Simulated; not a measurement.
# Ge: one cell under several functionals, part 2 of 2

How much do pressure and electronic structure of Ge hang on the functional? The cell is held and solved under PBEsol, r²SCAN, PBE. Some runs scale the volume too.

Several functionals; a Materials Project cell. The steps go on from the part before.

**9. r²SCAN, PAW, volume × 1.04**

File input.yaml:

```yaml
crystal:
  lattice:
    - [-2.5287425297, 2.6857467767, 1.4558563658]
    - [2.5287425297, -2.6857467767, 1.4558563658]
    - [2.5287425297, 2.6857467767, -1.4558563658]
  atoms:
    - { symbol: Ge, position: [0.685943, 0.935943, 0.75] }
    - { symbol: Ge, position: [0.314057, 0.064057, 0.25] }
kpoints:
  mp_grid: { grid: [15, 15, 15] }
scf:
  occupations: { method: fermi_dirac, width: 0.03 }
hamiltonian:
  xc: r2scan
  pseudopotentials: { kind: paw }
output:
  forces: true
  stress: true
  eigenvalues: true
  efg: { contact_densities: true }
```

Started as:

```bash
$ dft run input.yaml --threads 1 --pin off --max-ram 2048MiB --backend cpu --events-out ev --progress --plain --runs-dir out
```

Output, cut to the lines that bear on the results:

```text
[...]
Pseudopotentials: kind: paw
Pseudopotential: Ge, paw, valence charge 14, recommended cutoff 500 eV (meta_gga)
Functional definition: r2SCAN
[...]
Crystal: 2 atoms, lattice volume = 39.550 Å³
Basis set: ecut = 500 eV, 1033 PW (Γ), exchange–correlation on 120×120×120 points (64 copies of the dense FFT grid, shifted against one another)
Bands: 18, of which v1, the nominal top of the filled ones, is band 14 counted from 1 (13 counted from 0)
Symmetry: 8 space group operations
Space group: Imma (ITA 74), of the structure as read, at distance tolerance 3.4e-5 Å
k-points: 512 of 3375
[...]
SCF iter   1: F=—  HF=-8605.017456 eV  |F-HF|=—  |Δ(HF+E_count)|=         —  Δρ=6.82e-3  dr2=5.88e-3  dr2_τ=1.12e-3  ethr=1.77e-3  ⟨swp⟩=6.0  Hψ=39167  notcnv=0
[...]
  atom   1  Ge     0.00000000     0.00000000    -0.07681371
  atom   2  Ge     0.00000000     0.00000000     0.07681371
[...]
--- Stress (GPa, compression-positive) ---
       -3.865881       0.000000       0.000000
        0.000000      -4.649061       0.000000
        0.000000       0.000000      -3.240255
  P = ⅓ Tr σ = -3.9184 GPa (-39.184 kbar)
--- PAW observables at the nuclei: V_zz in 10²¹ V/m², potentials from the cell's mean, atoms counted from 1 ---
  atom   1  Ge V_zz =    -4.087766   η = 0.6378   by run symmetry: allowed
            electrostatic potential = -4323.941656 V   contact ρ = 210089.653228 e/Å³
  atom   2  Ge V_zz =    -4.087766   η = 0.6378   by run symmetry: allowed
            electrostatic potential = -4323.941656 V   contact ρ = 210089.653228 e/Å³
--- Band table (eV; the first three rows and the last of 512) ---
  k-point 0: bands = ["-15.2853", "-15.2160", "-15.2140", "-15.2047", "-15.1790", "-15.1394", "-15.0874", "-15.0790", "-15.0514", "-14.9872", "-3.2833", "6.1127", "7.6534", "8.1364", "14.1291", "17.1919", "17.3950", "18.1047"]
[...]
```

Run time: 49 s. Hardware: 1 thread of Intel Xeon Platinum 8259CL at 2.50GHz (Skylake/Cascade Lake), shared host.

Result: pressure -3.92 GPa; no gap; largest force 0.077 eV/Å; Vzz Ge1 -4.09 (η = 0.64) (10²¹ V/m²).

**10. PBE, LAPW**

File input.yaml:

```yaml
crystal:
  lattice:
    - [-2.495898, 2.650863, 1.436947]
    - [2.495898, -2.650863, 1.436947]
    - [2.495898, 2.650863, -1.436947]
  atoms:
    - { symbol: Ge, position: [0.685943, 0.935943, 0.75] }
    - { symbol: Ge, position: [0.314057, 0.064057, 0.25] }
kpoints:
  mp_grid: { grid: [15, 15, 15] }
  band_path:
    path:
      - [0.0, 0.0, 0.0]
      - [0.5, -0.5, 0.5]
      - [0.4716251834, -0.4716251834, 0.5283748166]
      - [-0.4716251834, 0.4716251834, 0.4716251834]
      - [0.0, 0.0, 0.0]
      - [0.3234593264, 0.3234593264, -0.3234593264]
      - [0.6765406736, -0.3234593264, 0.3234593264]
      - [0.5, -0.5, 0.5]
      - [0.0, 0.0, 0.0]
    npoints: 5
scf:
  occupations: { method: fermi_dirac, width: 0.03 }
hamiltonian:
  xc: pbe
  pseudopotentials: { kind: all_electron, lapw: { basis_error: 0.0005 } }
output:
  forces: true
  stress: true
  eigenvalues: true
```

Started as:

```bash
$ dft run input.yaml --threads 1 --pin off --max-ram 2048MiB --backend cpu --events-out ev --progress --plain --runs-dir out
```

Output, cut to the lines that bear on the results:

```text
LAPW: plane waves up to 8.473 Å⁻¹, error target 5.0e-4 eV per atom; small_component_spin mean_spin; Ge in spheres of 1.338 Å, 22 of its electrons in bands, Dirac shells []
[...]
Pseudopotentials: kind: all_electron
Pseudopotential: Ge, LAPW, valence charge 22, Koelling and Harmon's equation, gaussian nucleus
Functional definition: PBE
[...]
Crystal: 2 atoms, lattice volume = 38.029 Å³
Basis set: ecut = 273.5000805687229 eV, 399 PW (Γ), FFT grids on a1+a2, a2, a3, exchange–correlation at level 2
Bands: 27, of which v1, the nominal top of the filled ones, is band 22 counted from 1 (21 counted from 0)
Symmetry: 8 space group operations
Space group: Imma (ITA 74), of the structure as read, at distance tolerance 3.4e-5 Å
k-points: 512 of 3375
[...]
SCF iter   1: F=—  HF=-114232.155550 eV  |F-HF|=—  |Δ(HF+E_count)|=         —  Δρ=1.27e-2  dr2=3.62e-2  ethr=8.21e-5  ⟨swp⟩=3.0  Hψ=92061  notcnv=0
[...]
the basis was enlarged: its passes take 62.0 KiB over the memory plan, 1 of 1 planned eigensolver slots
[...]
SCF iter   8: F=-114232.141916 eV  HF=-114232.141916 eV  |F-HF|=1.08e-8  |Δ(HF+E_count)|=   1.06e-7  Δρ=9.33e-6  dr2=1.91e-8  ethr=5.76e-10  ⟨swp⟩=2.0  Hψ=40050  notcnv=0
[...]
NSCF: frozen V_eff on 41 k-points
SCF converged after 8 iterations
Free energy (F): -114232.141916 eV
[...]
E sigma→0 (E₀):  -114232.140692 eV
Entropy (-TS):   -0.002450 eV (-1.225 meV/atom)
Fermi energy:    12.462849 eV
[...]
--- Forces (eV/Å), atoms counted from 1 ---
  atom   1  Ge     0.00000000     0.00000000    -0.04087236
  atom   2  Ge     0.00000000     0.00000000     0.04087236
[...]
--- Stress (GPa, compression-positive) ---
        1.313796       0.000000       0.000000
        0.000000       0.590879       0.000000
        0.000000       0.000000       1.431586
  P = ⅓ Tr σ = 1.1121 GPa (11.121 kbar)
--- Band table (eV; the first three rows and the last of 512) ---
[...]
```

It took 3.3 min on 1 thread of Intel Xeon Platinum 8259CL at 2.50GHz (Skylake/Cascade Lake), shared host.

Result: pressure 1.11 GPa; no gap; largest force 0.041 eV/Å.

**11. PBE, PAW**

Changes to input.yaml since step 10:

```diff
@@ -26,3 +26,3 @@
   xc: pbe
-  pseudopotentials: { kind: all_electron, lapw: { basis_error: 0.0005 } }
+  pseudopotentials: { kind: paw }
 output:
@@ -31 +31,6 @@
   eigenvalues: true
+  efg: { contact_densities: true }
+  write_density: true
+  write_potential: true
+  elf: true
+  volumetric_format: npy
```

Started as:

```bash
$ dft run input.yaml --threads 1 --pin off --max-ram 2048MiB --backend cpu --events-out ev --progress --plain --runs-dir out
```

Output, cut to the lines that bear on the results:

```text
[...]
Pseudopotentials: kind: paw
Pseudopotential: Ge, paw, valence charge 14, recommended cutoff 420 eV (normal)
Functional definition: PBE
[...]
Crystal: 2 atoms, lattice volume = 38.029 Å³
Basis set: ecut = 420 eV, 765 PW (Γ), exchange–correlation on 54×54×54 points (8 copies of the dense FFT grid, shifted against one another)
Bands: 18, of which v1, the nominal top of the filled ones, is band 14 counted from 1 (13 counted from 0)
Symmetry: 8 space group operations
Space group: Imma (ITA 74), of the structure as read, at distance tolerance 3.4e-5 Å
k-points: 512 of 3375
[...]
SCF iter   1: F=—  HF=-8589.493797 eV  |F-HF|=—  |Δ(HF+E_count)|=         —  Δρ=1.02e-3  dr2=2.25e-4  ethr=1.77e-3  ⟨swp⟩=5.9  Hψ=39005  notcnv=0
[...]
  atom   1  Ge     0.00000000     0.00000000    -0.04088222
  atom   2  Ge     0.00000000     0.00000000     0.04088222
[...]
--- Stress (GPa, compression-positive) ---
        1.279832       0.000000       0.000000
        0.000000       0.561842       0.000000
        0.000000       0.000000       1.397328
  P = ⅓ Tr σ = 1.0797 GPa (10.797 kbar)
--- PAW observables at the nuclei: V_zz in 10²¹ V/m², potentials from the cell's mean, atoms counted from 1 ---
  atom   1  Ge V_zz =    -3.720188   η = 0.6654   by run symmetry: allowed
            electrostatic potential = -4324.076000 V   contact ρ = 210275.735119 e/Å³
  atom   2  Ge V_zz =    -3.720188   η = 0.6654   by run symmetry: allowed
            electrostatic potential = -4324.076000 V   contact ρ = 210275.735119 e/Å³
--- Band table (eV; the first three rows and the last of 512) ---
  k-point 0: bands = ["-13.9350", "-13.8588", "-13.8573", "-13.8549", "-13.8214", "-13.7835", "-13.7252", "-13.7205", "-13.6935", "-13.6239", "-2.2883", "6.9943", "8.4618", "8.9101", "14.2756", "17.7647", "17.9857", "18.7090"]
[...]
```

Wall time 48 s (1 thread of Intel Xeon Platinum 8259CL at 2.50GHz (Skylake/Cascade Lake), shared host).

Result: pressure 1.08 GPa; no gap; largest force 0.041 eV/Å; Vzz Ge1 -3.72 (η = 0.67) (10²¹ V/m²).

**12. PBE, LAPW, volume × 1.04**

File input.yaml:

```yaml
crystal:
  lattice:
    - [-2.5287425297, 2.6857467767, 1.4558563658]
    - [2.5287425297, -2.6857467767, 1.4558563658]
    - [2.5287425297, 2.6857467767, -1.4558563658]
  atoms:
    - { symbol: Ge, position: [0.685943, 0.935943, 0.75] }
    - { symbol: Ge, position: [0.314057, 0.064057, 0.25] }
kpoints:
  mp_grid: { grid: [15, 15, 15] }
scf:
  occupations: { method: fermi_dirac, width: 0.03 }
hamiltonian:
  xc: pbe
  pseudopotentials: { kind: all_electron, lapw: { basis_error: 0.0005 } }
output:
  forces: true
  stress: true
  eigenvalues: true
```

Started as:

```bash
$ dft run input.yaml --threads 1 --pin off --max-ram 2048MiB --backend cpu --events-out ev --progress --plain --runs-dir out
```

Output, cut to the lines that bear on the results:

```text
LAPW: plane waves up to 8.332 Å⁻¹, error target 5.0e-4 eV per atom; small_component_spin mean_spin; Ge in spheres of 1.356 Å, 22 of its electrons in bands, Dirac shells []
[...]
Pseudopotentials: kind: all_electron
Pseudopotential: Ge, LAPW, valence charge 22, Koelling and Harmon's equation, gaussian nucleus
Functional definition: PBE
[...]
Crystal: 2 atoms, lattice volume = 39.550 Å³
Basis set: ecut = 264.493713947152 eV, 391 PW (Γ), FFT grids on a1+a2, a2, a3, exchange–correlation at level 2
Bands: 27, of which v1, the nominal top of the filled ones, is band 22 counted from 1 (21 counted from 0)
Symmetry: 8 space group operations
Space group: Imma (ITA 74), of the structure as read, at distance tolerance 3.4e-5 Å
k-points: 512 of 3375
[...]
SCF iter   1: F=—  HF=-114232.152271 eV  |F-HF|=—  |Δ(HF+E_count)|=         —  Δρ=1.20e-2  dr2=3.36e-2  ethr=7.61e-5  ⟨swp⟩=3.0  Hψ=92098  notcnv=0
[...]
the basis was enlarged: its passes take 62.0 KiB over the memory plan, 1 of 1 planned eigensolver slots
[...]
SCF iter   8: F=-114232.139670 eV  HF=-114232.139670 eV  |F-HF|=1.18e-8  |Δ(HF+E_count)|=   1.18e-7  Δρ=9.74e-6  dr2=2.33e-8  ethr=7.30e-10  ⟨swp⟩=2.0  Hψ=40595  notcnv=0
[...]
SCF converged after 8 iterations
Free energy (F): -114232.139670 eV
[...]
E sigma→0 (E₀):  -114232.138398 eV
Entropy (-TS):   -0.002543 eV (-1.272 meV/atom)
Fermi energy:    11.813233 eV
[...]
--- Forces (eV/Å), atoms counted from 1 ---
  atom   1  Ge     0.00000000     0.00000000    -0.03963205
  atom   2  Ge     0.00000000     0.00000000     0.03963205
[...]
--- Stress (GPa, compression-positive) ---
       -1.463526       0.000000       0.000000
        0.000000      -1.783606       0.000000
        0.000000       0.000000      -1.214181
  P = ⅓ Tr σ = -1.4871 GPa (-14.871 kbar)
--- Band table (eV; the first three rows and the last of 512) ---
[...]
```

Run time: 3.4 min. Hardware: 1 thread of Intel Xeon Platinum 8259CL at 2.50GHz (Skylake/Cascade Lake), shared host.

This run gives: pressure -1.49 GPa; no gap; largest force 0.040 eV/Å.

**13. PBE, PAW, volume × 1.04**

Changes to input.yaml since step 12:

```diff
@@ -14,3 +14,3 @@
   xc: pbe
-  pseudopotentials: { kind: all_electron, lapw: { basis_error: 0.0005 } }
+  pseudopotentials: { kind: paw }
 output:
@@ -19 +19,2 @@
   eigenvalues: true
+  efg: { contact_densities: true }
```

Started as:

```bash
$ dft run input.yaml --threads 1 --pin off --max-ram 2048MiB --backend cpu --events-out ev --progress --plain --runs-dir out
```

Output, cut to the lines that bear on the results:

```text
[...]
Pseudopotentials: kind: paw
Pseudopotential: Ge, paw, valence charge 14, recommended cutoff 420 eV (normal)
Functional definition: PBE
[...]
Crystal: 2 atoms, lattice volume = 39.550 Å³
Basis set: ecut = 420 eV, 781 PW (Γ), exchange–correlation on 54×54×54 points (8 copies of the dense FFT grid, shifted against one another)
Bands: 18, of which v1, the nominal top of the filled ones, is band 14 counted from 1 (13 counted from 0)
Symmetry: 8 space group operations
Space group: Imma (ITA 74), of the structure as read, at distance tolerance 3.4e-5 Å
k-points: 512 of 3375
[...]
SCF iter   1: F=—  HF=-8589.491258 eV  |F-HF|=—  |Δ(HF+E_count)|=         —  Δρ=1.00e-3  dr2=2.41e-4  ethr=1.77e-3  ⟨swp⟩=5.9  Hψ=38914  notcnv=0
[...]
  atom   1  Ge     0.00000000     0.00000000    -0.03968131
  atom   2  Ge     0.00000000     0.00000000     0.03968131
[...]
--- Stress (GPa, compression-positive) ---
       -1.494025       0.000000       0.000000
        0.000000      -1.811280       0.000000
        0.000000       0.000000      -1.245006
  P = ⅓ Tr σ = -1.5168 GPa (-15.168 kbar)
--- PAW observables at the nuclei: V_zz in 10²¹ V/m², potentials from the cell's mean, atoms counted from 1 ---
  atom   1  Ge V_zz =    -3.745920   η = 0.6508   by run symmetry: allowed
            electrostatic potential = -4323.429407 V   contact ρ = 210277.339208 e/Å³
  atom   2  Ge V_zz =    -3.745920   η = 0.6508   by run symmetry: allowed
            electrostatic potential = -4323.429407 V   contact ρ = 210277.339208 e/Å³
--- Band table (eV; the first three rows and the last of 512) ---
  k-point 0: bands = ["-14.4805", "-14.4146", "-14.4143", "-14.4079", "-14.3823", "-14.3466", "-14.2965", "-14.2907", "-14.2656", "-14.2021", "-2.5454", "6.2680", "7.9930", "8.4243", "13.7739", "16.9602", "17.1308", "17.8226"]
[...]
```

Wall time 40 s (1 thread of Intel Xeon Platinum 8259CL at 2.50GHz (Skylake/Cascade Lake), shared host).

This run gives: pressure -1.52 GPa; no gap; largest force 0.040 eV/Å; Vzz Ge1 -3.75 (η = 0.65) (10²¹ V/m²).

**14. Functionals side by side**

| run | pressure (GPa) | largest force (eV/Å) | Vzz Ge1 (10²¹ V/m²) | SCF cycles, all passes |
| --- | --- | --- | --- | --- |
| PBEsol, LAPW | -2.53 | 0.043 | – | 7 |
| PBEsol, PAW | -2.56 | 0.043 | -3.65 | 6 |
| PBEsol, LAPW, volume × 0.96 | 0.46 | 0.044 | – | 8 |
| PBEsol, PAW, volume × 0.96 | 0.43 | 0.043 | -3.60 | 6 |
| r²SCAN, LAPW | -1.45 | 0.077 | – | 8 |
| r²SCAN, PAW | -1.40 | 0.076 | -4.09 | 6 |
| r²SCAN, LAPW, volume × 1.04 | -3.96 | 0.078 | – | 8 |
| r²SCAN, PAW, volume × 1.04 | -3.92 | 0.077 | -4.09 | 6 |
| PBE, LAPW | 1.11 | 0.041 | – | 8 |
| PBE, PAW | 1.08 | 0.041 | -3.72 | 6 |
| PBE, LAPW, volume × 1.04 | -1.49 | 0.040 | – | 8 |
| PBE, PAW, volume × 1.04 | -1.52 | 0.040 | -3.75 | 6 |

**15. Summary of results**

The summary covers parts 1 to 2.

| quantity | value |
| --- | --- |
| pressure, PBEsol (LAPW) | -2.53 GPa |
| pressure, r²SCAN (LAPW) | -1.45 GPa |
| pressure, PBE (LAPW) | 1.11 GPa |
| pressure, PBEsol, LAPW, volume × 0.96 | 0.46 GPa |
| pressure, r²SCAN, LAPW, volume × 1.04 | -3.96 GPa |
| pressure, PBE, LAPW, volume × 1.04 | -1.49 GPa |

In words: LAPW pressures run PBEsol (-2.5 GPa) < r²SCAN (-1.4 GPa) < PBE (1.1 GPa); a lower pressure means a smaller equilibrium volume. A straight line through the two PBEsol volumes puts zero pressure near 18.37 Å³/atom. A straight line through the two r²SCAN volumes puts zero pressure near 18.58 Å³/atom. A straight line through the two PBE volumes puts zero pressure near 19.34 Å³/atom. Over the pairs set side by side here (PBEsol, PBEsol, r²SCAN, r²SCAN, PBE, PBE), PAW stays within 0.05 GPa of LAPW.
